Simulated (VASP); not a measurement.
GaP:

```xyz
4
Lattice="3.8417 0.0000 0.0000 -1.9209 3.3270 0.0000 0.0000 0.0000 6.3329" Properties=species:S:1:pos:R:3 pbc="T T T"
Ga    0.0000    2.2180    0.0003
Ga    1.9209    1.1090    3.1668
P     0.0000    2.2180    2.3682
P     1.9209    1.1090    5.5346
```

Measurements of this composition are mostly on another form, of space group No. 216.

- Program: VASP 6.6.1
- Task: relaxation of cell and atoms
- Functional: LDA
- Potentials or basis: VASP PAW LDA potentials, release 64 (Ga_d, P)
- Cutoff: 600 eV
- k mesh: 8 × 8 × 4
- Occupations: fermi-dirac, width 0.05 eV
- Spin: no spin polarisation

At the start: pressure -2.8 GPa; volume 20.24 Å³/atom.

Question: Where does the relaxation end?

Answer: Over 3 steps the energy falls by 5.5 meV/atom and the volume is 19.61 Å³/atom (-3.1 %); space group P6_3mc (No. 186, to 0.05 Å).

Step by step:
```
step  energy change (eV)  largest force (eV/Å)  pressure (GPa)  volume (Å³)
   1              0.0000                0.0077           -2.84        80.94
   2             -0.0127                0.0194            1.92        76.81
   3             -0.0220                0.0075           -0.02        78.44
```

Final structure:
```yaml
crystal:
  lattice:
    - [3.80172, 0.00000, 0.00000]
    - [-1.90086, 3.29238, 0.00000]
    - [0.00000, 0.00000, 6.26704]
  atoms:
    - { symbol: Ga, position: [0.33333, 0.66667, 0.00002] }
    - { symbol: Ga, position: [0.66667, 0.33333, 0.50002] }
    - { symbol: P, position: [0.33333, 0.66667, 0.37398] }
    - { symbol: P, position: [0.66667, 0.33333, 0.87398] }
```

The LDA cell relaxation behind this (4 atoms in its input) took 3.1 min (wall time) on one MPI rank of Intel Xeon Platinum 8375C (Ice Lake). Command: `mpirun -np 1 vasp_std > vasp.out`. The host was shared with other jobs, which can slow a run.
